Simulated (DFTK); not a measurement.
Runs of DFTK 0.8.2 on TiAu. It takes space group Pm-3m (No. 221, cubic). Conventional cell: a = 3.254 Å, b = 3.254 Å, c = 3.254 Å, α = 90.00°, β = 90.00°, γ = 90.00°. Au (site symmetry m-3m) is surrounded by 8 Ti at 2.82 Å. Around Ti (site symmetry m-3m) lie 8 Au at 2.82 Å. Measurements of this composition are mostly on another form, of space group No. 51.

```csv
level,potentials or basis,cell,cutoff (eV),gap on the mesh (eV),pressure (GPa)
PBEsol,dojo.nc.sr.pbesol.v0_4_1.standard.upf (PBEsol),"atoms moved at random, drawn with an rms of 0.05 Å",1143,none,-5.0
PBE,dojo.nc.sr.pbe.v0_5.stringent.upf (PBE),as given,1143,none,1.1
PBE,SG15 1.2 (PBE),as given,1225,none,(a)
PBE,SPMS 1.0 (PBE),as given,1225,none,1.2
PBE,dojo.nc.sr.pbe.v0_4_1.standard.upf (PBE),as given,1143,none,1.1
PBE,dojo.nc.sr.pbe.v0_5.standard.upf (PBE),as given,1143,none,1.1
PBE,"in-house norm-conserving set (PBE, scalar relativistic)",as given,1143,none,1.2
PBEsol,dojo.nc.sr.pbesol.v0_4_1.standard.upf (PBEsol),as given,1143,none,-5.1
```

Alike in all rows: task single point; no spin polarisation; k mesh 8 × 8 × 8; smearing fermi-dirac 0.05 eV.

Q: Fill in the values left out.

A: (a) 1.3.

A k mesh can miss the band edges, and the runs leave out spin-orbit coupling on Au.

A gap of «none» marks a metal or a gap under the smearing width.

Wall times with 2 atoms in the input: PBE single point (6 runs), 87 s to 1.8 min each; PBEsol single point (2 runs), 2.5 to 26 min each. They ran on one thread of various Intel Xeon processors. Launch command: `julia --threads=1 run.jl`. This isn't a like-for-like benchmark. The hosts were shared with other jobs, which can slow a run.
